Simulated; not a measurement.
SnSeS:

```
Sn Se S
1.0
     3.76020    0.00000    0.00000
    -1.88010    3.25643    0.00000
     0.00000    0.00000    6.36403
Sn Se S
1 1 1
Direct
  0.33333 0.66667 0.00765
  0.00000 0.00000 0.75771
  0.66667 0.33333 0.23464
```

The cell comes from a database or a generator and needn't be the stable form of this composition.

A run of the program on this cell left the log below. Logs are shortened: lines on timing, memory, paths and dates and some standing lists are left out, and cuts for length are marked.

```text
Warning: RAYON_NUM_THREADS=2 ignored (pool sized by the plan → 2); use --threads N
LAPW: plane waves up to 7.876 Å⁻¹, error target 2.0e-3 eV per atom; small_component_spin mean_spin; S in spheres of 1.205 Å, 14 of its electrons in bands, Dirac shells []; Se in spheres of 1.288 Å, 24 of its electrons in bands, Dirac shells []; Sn in spheres of 1.403 Å, 22 of its electrons in bands, Dirac shells [] (how accurate: hamiltonian.pseudopotentials.lapw.basis_error, Limitations)
Engine: dft, aarch64-unknown-linux-gnu
Pseudopotentials: kind: all_electron
Pseudopotential: Sn, LAPW, valence charge 22, lapw/all_electron/scalar/gaussian/Sn, Koelling and Harmon's equation, gaussian nucleus
Pseudopotential: Se, LAPW, valence charge 24, lapw/all_electron/scalar/gaussian/Se, Koelling and Harmon's equation, gaussian nucleus
Pseudopotential: S, LAPW, valence charge 14, lapw/all_electron/scalar/gaussian/S, Koelling and Harmon's equation, gaussian nucleus
Functional definition: PBEsol
  exchange = pbesol_x
  correlation = pbesol_c
Crystal: 3 atoms, lattice volume = 77.926 Å³
Basis set: ecut = 236.34512210282594 eV, 651 PW (Γ), exchange–correlation at level 2
Bands: 36, of which v1, the nominal top of the filled ones, is band 30 counted from 1 (29 counted from 0)
Symmetry: 6 space group operations
Space group: P3m1 (ITA 156), of the structure as read, at distance tolerance 4.3e-5 Å
k-points: 35 of 256 (time reversal used)
Non-local potential: Sn, projectors of the file, none
Non-local potential: Se, projectors of the file, none
Non-local potential: S, projectors of the file, none
Initial density: superposition of atomic densities (chi_scale 0.1, normalization cell, long waves kept (reshape's long-wave potential 0.19 eV rms))
Initial wavefunctions: plane waves of lowest kinetic energy (no species holds an atomic orbital)
[... 15 lines left out ...]
NSCF: frozen V_eff on 85 k-points
SCF converged after 9 iterations
Free energy (F): -244942.453582 eV
Harris-Foulkes:  -244942.453582 eV  (|F-HF|=8.17e-8)
Internal energy: -244942.453573 eV  (E = F + TS)
E sigma→0 (E₀):  -244942.453577 eV
Entropy (-TS):   -0.000009 eV (-0.003 meV/atom)
Fermi energy:    8.262823 eV
--- Per-component energies (eV) ---
  E_band       = -3650.551234
  E_kinetic    = 255221.201026
  E_xc         = -7452.928282
  E_electrostatic = -492710.726317  (all electrons and nuclei)
  E_smearing   = -0.000009  (= −TS)
  E_closure    = 0.000000  (closes the sum)
  E_atoms      = -244928.928198  (free atoms, spherical and without spin; not in F)
  Σ components = -244942.453582   (vs F -244942.453582, Δ=0.00e0)
  Basis errors (estimates in eV, not in F): energy 6.6e-4 per atom: plane waves 6.0e-4 (3.5e-4 summed), levels above the bands 4.4e-72, relativity 5.4e-8, radial functions 6.3e-5, core shells 4.1e-8; eigenvalues (radial functions only) 2.3e-6; not estimated: angular momenta, meshes, grids; target (lapw.basis_error) 2.0e-3; muffin-tin radii S 1.205 Å, Se 1.288 Å, Sn 1.403 Å
--- Forces (eV/Å), atoms counted from 1 ---
  atom   1  Sn     0.00000000     0.00000000    -0.00648352
  atom   2  Se    -0.00000000     0.00000000    -0.04215272
  atom   3  S      0.00000000    -0.00000000     0.04861987
  max |Σ_I F_I| component: 1.64e-5 eV/Å
--- Stress (GPa, compression-positive) ---
       -1.009295       0.000000       0.000000
        0.000000      -1.009295      -0.000000
        0.000000      -0.000000      -0.139582
  P = ⅓ Tr σ = -0.7194 GPa (-7.194 kbar)
--- Band table (eV; the first three rows and the last of 35) ---
  k-point 0: bands = ["-198.7045", "-196.5556", "-141.6319", "-141.6319", "-141.5753", "-138.3791", "-138.3791", "-138.3499", "-121.0564", "-76.8979", "-76.8979", "-76.8944", "-38.8198", "-38.8198", "-38.7983", "-38.7983", "-38.7895", "-13.2713", "-13.2713", "-13.2347", "-13.2157", "-13.2157", "-5.9254", "-4.2028", "2.0530", "6.8435", "6.8435", "7.4594", "7.7269", "7.7269", "9.0471", "10.9648", "12.6126", "12.6126", "15.7213", "16.8069"]
  k-point 1: bands = ["-198.7045", "-196.5556", "-141.6319", "-141.6319", "-141.5753", "-138.3791", "-138.3791", "-138.3499", "-121.0564", "-76.8979", "-76.8979", "-76.8944", "-38.8198", "-38.8198", "-38.7983", "-38.7983", "-38.7895", "-13.2713", "-13.2713", "-13.2346", "-13.2157", "-13.2157", "-5.8803", "-4.3003", "2.3390", "6.6427", "6.8359", "6.8359", "7.7498", "7.7498", "9.6681", "10.9806", "12.5350", "12.5350", "15.9250", "16.6144"]
  k-point 2: bands = ["-198.7045", "-196.5556", "-141.6319", "-141.6319", "-141.5753", "-138.3791", "-138.3791", "-138.3499", "-121.0564", "-76.8979", "-76.8979", "-76.8944", "-38.8198", "-38.8198", "-38.7983", "-38.7983", "-38.7895", "-13.2713", "-13.2713", "-13.2346", "-13.2157", "-13.2157", "-5.8304", "-4.4005", "2.6821", "5.9842", "6.8287", "6.8287", "7.7727", "7.7727", "10.0764", "10.9908", "12.4603", "12.4603", "16.0936", "16.4564"]
  k-point 34: bands = ["-198.7045", "-196.5556", "-141.6319", "-141.6319", "-141.5753", "-138.3791", "-138.3791", "-138.3499", "-121.0564", "-76.8982", "-76.8981", "-76.8944", "-38.8195", "-38.8192", "-38.7985", "-38.7984", "-38.7891", "-13.3056", "-13.2760", "-13.2239", "-13.2048", "-13.1950", "-3.8997", "-3.6712", "0.5826", "3.5778", "3.9514", "4.6308", "7.1007", "7.3199", "10.0573", "12.7649", "12.7939", "14.1670", "15.5210", "15.9973"]
```

Write the input and the command behind it.

Band structure with PBEsol, no spin polarisation. The files as run (others can give the same):

input.yaml
```yaml
crystal:
  lattice:
    - [3.76020271, 0.0, 0.0]
    - [-1.880101355, 3.2564310702, 0.0]
    - [0.0, 0.0, 6.36402501]
  atoms:
    - { symbol: Sn, position: [0.3333333333, 0.6666666667, 0.00764606] }
    - { symbol: Se, position: [0.0, 0.0, 0.7577104] }
    - { symbol: S, position: [0.6666666667, 0.3333333333, 0.23464454] }
kpoints:
  mp_grid: { grid: [8, 8, 4] }
  band_path:
    path:
      - [0.0, 0.0, 0.0]
      - [0.5, 0.0, 0.0]
      - [0.3333333333, 0.3333333333, 0.0]
      - [0.0, 0.0, 0.0]
      - [0.0, 0.0, 0.5]
      - [0.5, 0.0, 0.5]
      - [0.3333333333, 0.3333333333, 0.5]
      - [0.0, 0.0, 0.5]
    npoints: 12
scf:
  occupations: { method: fermi_dirac, width: 0.05 }
hamiltonian:
  xc: pbesol
  pseudopotentials: { kind: all_electron, lapw: { basis_error: 0.002 } }
output:
  forces: true
  stress: true
  eigenvalues: true
```

Potentials or basis: all-electron LAPW, scalar-relativistic.
Launch:
```console
$ dft run input.yaml --threads 2 --pin off --max-ram 6144MiB --backend cpu --events-out ev --progress --plain --runs-dir out
```

Caveat: spin-orbit coupling is left out, which moves the levels of the heavy elements; this functional lacks dispersion, which binds the layers, so the pressure and a relaxed spacing across them are unreliable.

Run time: a run of the PBEsol band structure behind this (3 atoms in its input) needed 25 s (wall time) on 2 threads of Arm Neoverse V1, with a peak memory of 0.37 GiB. The host was shared, and the program was a development build.
